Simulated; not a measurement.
**RbGaBP2HO9 — ⁷¹Ga nuclear quadrupole resonance**

Cell: a computed structure from the Materials Project (it need not be an observed phase), taken as it stands.

Space group P2_1/c (No. 14); a = 9.3489, b = 8.3675, c = 9.5540 Å, β = 102.95°.

| site | Wyckoff | site symmetry | x | y | z |
| --- | --- | --- | --- | --- | --- |
| Rb | 4e | 1 | 0.3101 | 0.8934 | 0.9397 |
| Ga | 4e | 1 | 0.7037 | 0.8451 | 0.4346 |
| B | 4e | 1 | 0.1661 | 0.5553 | 0.8019 |
| H | 4e | 1 | 0.1049 | 0.5676 | 0.9983 |
| P17 | 4e | 1 | 0.4292 | 0.4376 | 0.7915 |
| P21 | 4e | 1 | 0.0827 | 0.2363 | 0.7775 |
| O25 | 4e | 1 | 0.4193 | 0.3398 | 0.9232 |
| O29 | 4e | 1 | 0.1498 | 0.1278 | 0.6827 |
| O31 | 4e | 1 | 0.3979 | 0.1585 | 0.1525 |
| O33 | 4e | 1 | 0.1908 | 0.9549 | 0.4610 |
| O37 | 4e | 1 | 0.3111 | 0.9248 | 0.2711 |
| O41 | 4e | 1 | 0.9154 | 0.2998 | 0.2499 |
| O45 | 4e | 1 | 0.1498 | 0.2861 | 0.4356 |
| O49 | 4e | 1 | 0.4220 | 0.0145 | 0.6976 |
| O53 | 4e | 1 | 0.0885 | 0.0863 | 0.2319 |

One atom of each set is listed.

Level of theory: DFT, PBE, plane waves and PAW, scalar-relativistic, 420 eV cutoff, Γ-centred 3×3×3 k-points, Fermi–Dirac smearing 0.02 eV.

⁷¹Ga: I = 3/2, Q = 107.0 mb (year-2017 value). Static lattice, zero field.

Question: At which frequencies do the ⁷¹Ga NQR lines lie?

Answer: For I = 3/2 there is one line, ν = (|C_Q|/2)(1 + η²/3)^½.

```
site  atoms  V_zz (10²¹ V/m²)  C_Q (MHz)     η  line frequencies (MHz)
  Ga      4             -2.50      -6.46  0.44                    3.33
```

Question: And for ⁶⁹Ga (I = 3/2, Q = 171.0 mb) on Ga?

Answer: C_Q scales with Q to -10.3 MHz, with lines at 5.32 MHz.

At this cell the PBE pressure is 6 GPa, so with PBE the cell would grow if it were relaxed. The entry's cell may itself be off. The largest force is 0.7 eV/Å, so the atoms aren't at the calculated equilibrium and relaxing them would move these values.

Time and hardware: the run behind this (60 atoms in its input) took 5.1 min of wall time on one thread of Arm Neoverse V1, with a peak memory of 2.1 GiB. The command was `dft run input.yaml --threads 1 --pin off --max-ram 3072MiB --backend cpu --events-out ev --progress --plain --runs-dir out`. The host was shared, so the time is rough. The program was a development build.
